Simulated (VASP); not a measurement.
Write the native input for VASP 6.6.1 that does the following.

- Task: single point
- Functional: PBE
- Potentials or basis: VASP PAW PBE potentials, release 64 (Sr_sv, Co, P)
- Cutoff: 520 eV
- k mesh: 12 × 12 × 12
- Occupations: gaussian, width 0.05 eV
- Spin: no spin polarisation
- Dipole correction: no
- Further INCAR settings: ALGO = Fast; EDIFF = 1e-06; NBANDS = 27

The structure of SrCo2P2 lies in POSCAR:

```
SrCo2P2
1.0
   -1.8542089344      1.8542089344      4.6114769786
    1.8542089344     -1.8542089344      4.6114769786
    1.8542089344      1.8542089344     -4.6114769786
Sr Co P
1 2 2
Direct
    0.0000000000      0.0000000000      0.0000000000
    0.7500000000      0.2500000000      0.5000000000
    0.2500000000      0.7500000000      0.5000000000
    0.3744171160      0.3744171160      0.0000000000
    0.6255828840      0.6255828840      0.0000000000
```

The input as run:

INCAR

```
SYSTEM = SrCo2P2
ALGO = Fast
EDIFF = 1E-6
ENCUT = 520
GGA = PE
ISIF = 2
ISMEAR = 0
LASPH = .True.
LCHARG = .False.
LREAL = .False.
LWAVE = .False.
NBANDS = 27
NELM = 60
PREC = Accurate
SIGMA = 0.05
```

KPOINTS

```
k-points
0
Gamma
  12 12 12
  0 0 0
```

Potentials or basis: VASP PAW PBE potentials, release 64 (Sr_sv, Co, P).

Run with:

```sh
$ cat potpaw_PBE.64/Sr_sv/POTCAR potpaw_PBE.64/Co/POTCAR potpaw_PBE.64/P/POTCAR > POTCAR
$ mpirun -np 1 vasp_std > vasp.out
```

Results of the run:

```json
{
  "Pressure": "30.4 GPa",
  "Largest force": "0.006 eV/Å",
  "Band gap on the k mesh": "none (metal or under the smearing width)"
}
```

Caveat: the pressure on the cell as given is tens of GPa.

It took 25 min on 1 thread of AMD EPYC 7571, with other jobs on the host, peak memory 0.41 GiB.
